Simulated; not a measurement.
## LiAg: what relativity and spin–orbit coupling change

```xyz
2
Lattice="3.1227 0.0000 0.0000 0.0000 3.1227 0.0000 0.0000 0.0000 3.1227" Properties=species:S:1:pos:R:3 pbc="T T T"
Li    1.5614    1.5614    1.5614
Ag    0.0000    0.0000    0.0000
```

Atom numbers follow the list: Li1, Ag2.

The conventional cell has a = 3.123 Å, b = 3.123 Å, c = 3.123 Å, α = 90.00°, β = 90.00°, γ = 90.00°. Around Li (atom 1) lie 8 Ag at 2.70 Å. Ag (atom 2) is surrounded by 8 Li at 2.70 Å.

The cell is the one relaxed in the Materials Project (mp-2426), not relaxed further here; entries there can be hypothetical.

One fixed cell is solved with LDA by LAPW (all electrons) under different relativistic treatments. Pressure is positive in compression.

Settings: a Γ-centred 12×12×12 k mesh, Fermi–Dirac smearing of 0.05 eV, basis error target 1 meV/atom, no spin polarisation.

```
                 setting  P (GPa)  lowest level at Γ above −25 eV, from the valence-band top or, without a gap, the Fermi level (eV)
     scalar-relativistic    -3.75                                                                                              -6.30
        non-relativistic        ?                                                                                                  ?
with spin–orbit coupling    -3.84                                                                                              -6.30
```

(1) What belongs in the row "non-relativistic", column "lowest level at Γ above −25 eV, from the valence-band top or, without a gap, the Fermi level (eV)"?

(2) Give the missing entry: row "non-relativistic", column "P (GPa)".

## Answers

(1) -6.03.

(2) -0.47.

Timing: 3 timed runs behind this (inputs of 2 atoms) needed 5.9 to 45 s of wall time each, on one thread (processor not recorded). Launch command of the longest: `dft run input.yaml --threads 1 --pin off --max-ram 2048MiB --backend cpu --events-out ev --progress --plain --runs-dir out`. The program was a development build.
